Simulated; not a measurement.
Input and command of a calculation (plane waves; scalar-relativistic PAW potentials unless the input names others):

```yaml
crystal:
  lattice:
    - [2.952588334, 0.0, 0.0]
    - [0.0, 2.952588334, 0.0]
    - [0.0, 0.0, 26.1433856992]
  atoms:
    - { symbol: Ta, position: [0.5, 0.5, 0.3251300386] }
    - { symbol: Ta, position: [0.0, 0.0, 0.4049894438] }
    - { symbol: Ta, position: [0.5311112345, 0.500006893, 0.4886800338] }
    - { symbol: Ta, position: [0.0502221396, -0.0002034536, 0.5664386299] }
    - { symbol: O, position: [0.0430047715, 0.4998194209, 0.6265435923] }
    - { symbol: H, position: [-0.2431915497, 0.4997543349, 0.6457426746] }
basis:
  ecutwfc: 420
kpoints:
  mp_grid: { grid: [10, 10, 1] }
hamiltonian:
  xc: pbesol
scf:
  occupations: { method: gaussian, width: 0.1 }
  convergence: { dr2_threshold: 1.0e-14 }
  max_iter: 100
output:
  forces: true
  eigenvalues: true
efield:
  axis: 3
  dipole_correction: true
  ramp_width: 0.04
```

```bash
dft run input.yaml --threads 2 --pin off --max-ram 5120MiB --backend cpu --events-out ev --progress --plain --runs-dir out
```

Abridged log:
```
Basis set: ecut = 420 eV, 4315 PW (Γ), exchange–correlation on 40×40×360 points (8 copies of the dense FFT grid, shifted against one another)
Bands: 36, of which v1, the nominal top of the filled ones, is band 30 counted from 1 (29 counted from 0)
Symmetry: 1 space group operations
k-points: 52 of 100 (time reversal used)
SCF iter   1: F=—  HF=-39800.541918 eV  |F-HF|=—  |Δ(HF+E_count)|=         —  Δρ=6.29e-3  dr2=2.81e-1  ethr=1.77e-3  p=0.059 e·Å  D=4.70e-2 V/Å  ΔV_dip=-1.23 eV  dr2_dipole=1.39e-2  V_vac-E_F(+/−)=3.12/4.35 eV  ⟨swp⟩=7.2  Hψ=8595  notcnv=0
efield: sawtooth ramp at fractional position 0.9654 (placed from the atoms, in the widest stretch of the axis that holds none; the zero of the levels goes with the place), width 0.0400; the density the first Hamiltonian is built on has a dipole p = 0.059 e·Å; the dipole correction subtracts the counter field D = 4.70e-2 V/Å, which shifts the + side's vacuum level by -1.23 eV against the − side's; the planar-averaged density in the ramp window peaks in size at 2.1e-5 e/Å³
SCF iter   2: F=—  HF=-39800.527344 eV  |F-HF|=—  |Δ(HF+E_count)|=   1.46e-2  Δρ=2.60e-3  dr2=3.69e-2  ethr=4.77e-4  p=0.080 e·Å  D=6.37e-2 V/Å  ΔV_dip=-1.66 eV  dr2_dipole=2.08e-3  V_vac-E_F(+/−)=3.02/4.69 eV  ⟨swp⟩=2.1  Hψ=3043  notcnv=0  defer=27
SCF iter   3: F=—  HF=-39800.525053 eV  |F-HF|=—  |Δ(HF+E_count)|=   2.29e-3  Δρ=9.52e-4  dr2=5.44e-3  ethr=6.26e-5  p=0.078 e·Å  D=6.15e-2 V/Å  ΔV_dip=-1.61 eV  dr2_dipole=7.00e-5  V_vac-E_F(+/−)=2.99/4.60 eV  ⟨swp⟩=2.0  Hψ=2550  notcnv=0  defer=27
SCF iter   4: F=—  HF=-39800.524595 eV  |F-HF|=—  |Δ(HF+E_count)|=   4.58e-4  Δρ=2.83e-4  dr2=3.52e-4  ethr=9.21e-6  p=0.078 e·Å  D=6.23e-2 V/Å  ΔV_dip=-1.63 eV  dr2_dipole=7.78e-6  V_vac-E_F(+/−)=3.00/4.63 eV  ⟨swp⟩=2.0  Hψ=2579  notcnv=0  defer=27
SCF iter   5: F=—  HF=-39800.524571 eV  |F-HF|=—  |Δ(HF+E_count)|=   2.42e-5  Δρ=1.02e-4  dr2=2.09e-5  ethr=5.96e-7  p=0.079 e·Å  D=6.27e-2 V/Å  ΔV_dip=-1.64 eV  dr2_dipole=4.77e-8  V_vac-E_F(+/−)=2.99/4.63 eV  ⟨swp⟩=2.2  Hψ=2666  notcnv=0  defer=27
SCF iter   6: F=—  HF=-39800.524590 eV  |F-HF|=—  |Δ(HF+E_count)|=   1.92e-5  Δρ=3.23e-5  dr2=4.43e-6  ethr=3.55e-8  p=0.079 e·Å  D=6.26e-2 V/Å  ΔV_dip=-1.64 eV  dr2_dipole=3.96e-7  V_vac-E_F(+/−)=2.99/4.63 eV  ⟨swp⟩=2.9  Hψ=2841  notcnv=0  defer=27
SCF iter   7: F=—  HF=-39800.524453 eV  |F-HF|=—  |Δ(HF+E_count)|=   1.37e-4  Δρ=1.02e-5  dr2=7.65e-7  ethr=7.51e-9  p=0.079 e·Å  D=6.27e-2 V/Å  ΔV_dip=-1.64 eV  dr2_dipole=2.38e-7  V_vac-E_F(+/−)=2.99/4.63 eV  ⟨swp⟩=2.1  Hψ=2479  notcnv=0  defer=22
SCF iter   8: F=—  HF=-39800.524453 eV  |F-HF|=—  |Δ(HF+E_count)|=   1.82e-7  Δρ=4.08e-6  dr2=7.92e-8  ethr=1.30e-9  p=0.079 e·Å  D=6.27e-2 V/Å  ΔV_dip=-1.64 eV  dr2_dipole=5.85e-9  V_vac-E_F(+/−)=2.99/4.63 eV  ⟨swp⟩=2.0  Hψ=2272  notcnv=0  defer=22
SCF iter   9: F=—  HF=-39800.524454 eV  |F-HF|=—  |Δ(HF+E_count)|=   8.23e-8  Δρ=7.56e-7  dr2=1.99e-9  ethr=1.34e-10  p=0.079 e·Å  D=6.27e-2 V/Å  ΔV_dip=-1.64 eV  dr2_dipole=2.93e-10  V_vac-E_F(+/−)=2.99/4.63 eV  ⟨swp⟩=2.0  Hψ=2490  notcnv=0  defer=22
SCF iter  10: F=—  HF=-39800.524454 eV  |F-HF|=—  |Δ(HF+E_count)|=   9.94e-9  Δρ=2.47e-7  dr2=3.26e-10  ethr=3.37e-12  p=0.079 e·Å  D=6.27e-2 V/Å  ΔV_dip=-1.64 eV  dr2_dipole=2.30e-11  V_vac-E_F(+/−)=2.99/4.63 eV  ⟨swp⟩=2.6  Hψ=3011  notcnv=0  defer=22
SCF iter  11: F=—  HF=-39800.524454 eV  |F-HF|=—  |Δ(HF+E_count)|=   1.54e-9  Δρ=8.44e-8  dr2=2.46e-11  ethr=5.52e-13 (applied; sched 1.00e-12) p=0.079 e·Å  D=6.27e-2 V/Å  ΔV_dip=-1.64 eV  dr2_dipole=3.88e-12  V_vac-E_F(+/−)=2.99/4.63 eV  ⟨swp⟩=2.3  Hψ=2540  notcnv=0  defer=38
SCF iter  12: F=—  HF=-39800.524454 eV  |F-HF|=—  |Δ(HF+E_count)|=  1.02e-10  Δρ=2.44e-8  dr2=1.20e-12  ethr=4.16e-14 (applied; sched 1.00e-12) p=0.079 e·Å  D=6.27e-2 V/Å  ΔV_dip=-1.64 eV  dr2_dipole=2.13e-14  V_vac-E_F(+/−)=2.99/4.63 eV  ⟨swp⟩=2.4  Hψ=2945  notcnv=0  defer=41
SCF iter  13: F=—  HF=-39800.524454 eV  |F-HF|=—  |Δ(HF+E_count)|=  7.28e-12  Δρ=5.91e-9  dr2=9.29e-14  ethr=2.04e-15 (applied; sched 1.00e-12) p=0.079 e·Å  D=6.27e-2 V/Å  ΔV_dip=-1.64 eV  dr2_dipole=1.51e-15  V_vac-E_F(+/−)=2.99/4.63 eV  ⟨swp⟩=3.1  Hψ=3666  notcnv=0  defer=41
SCF iter  14: F=—  HF=-39800.524454 eV  |F-HF|=—  |Δ(HF+E_count)|=  2.91e-11  Δρ=1.68e-9  dr2=1.92e-14  ethr=1.00e-12  p=0.079 e·Å  D=6.27e-2 V/Å  ΔV_dip=-1.64 eV  dr2_dipole=4.75e-15  V_vac-E_F(+/−)=2.99/4.63 eV  ⟨swp⟩=11.1  Hψ=8194  notcnv=0
SCF iter  15: F=-39800.524454 eV  HF=-39800.524454 eV  |F-HF|=2.91e-11  |Δ(HF+E_count)|=  1.46e-11  Δρ=4.54e-10  dr2=7.30e-16  ethr=1.00e-12  p=0.079 e·Å  D=6.27e-2 V/Å  ΔV_dip=-1.64 eV  dr2_dipole=5.75e-17  V_vac-E_F(+/−)=2.99/4.63 eV  ⟨swp⟩=4.0  Hψ=5625  notcnv=0
SCF 1 converged in 15 iterations: F = -39800.524454 eV  dr2 = 7.30e-16
SCF converged after 15 iterations
Free energy (F): -39800.524454 eV
Harris-Foulkes:  -39800.524454 eV  (|F-HF|=2.91e-11)
Internal energy: -39800.499501 eV  (E = F + TS)
E sigma→0 (E₀):  -39800.511977 eV
Entropy (-TS):   -0.024953 eV (-4.159 meV/atom)
Fermi energy:    4.034751 eV
Dipole field:    D = 0.062681 V/Å  (p = 0.078948 e·Å, saw-weighted, corrected)
Work function:   Φ+ = 2.9908 eV   Φ− = 4.6294 eV
Levels:          The Fermi level and band energies are counted from a zero that moves with the ramp; work functions are not
--- Forces (eV/Å), atoms counted from 1 ---
  atom   1  Ta    -0.06107822     0.00007286     0.56670366
  atom   2  Ta     0.05968038     0.00027990    -0.55493766
  atom   3  Ta    -0.00394081    -0.00076232    -0.00265830
  atom   4  Ta     0.00410761     0.00004224    -0.01160598
  atom   5  O     -0.00056575     0.00000719     0.00057221
  atom   6  H      0.00179678     0.00036013     0.00193787
```

One setting here is needlessly strict: a threshold far tighter than needed (scf.convergence.dr2_threshold: not typed → 1e-14). It leaves the result as it was and can only cost iterations: the run converged in 15 SCF iterations with an energy at zero smearing within 0.01 meV/atom of the reference's, largest force 0.570 eV/Å, no gap on the mesh. A reference run on usual settings, whose relaxation ended at this geometry, converged, and the end of its own relaxation has largest force 0.570 eV/Å (on an atom or along a direction that it held fixed), no gap on the mesh.

Time: 27 s on 2 threads of Arm Neoverse V1 (shared host), peak memory 0.59 GiB.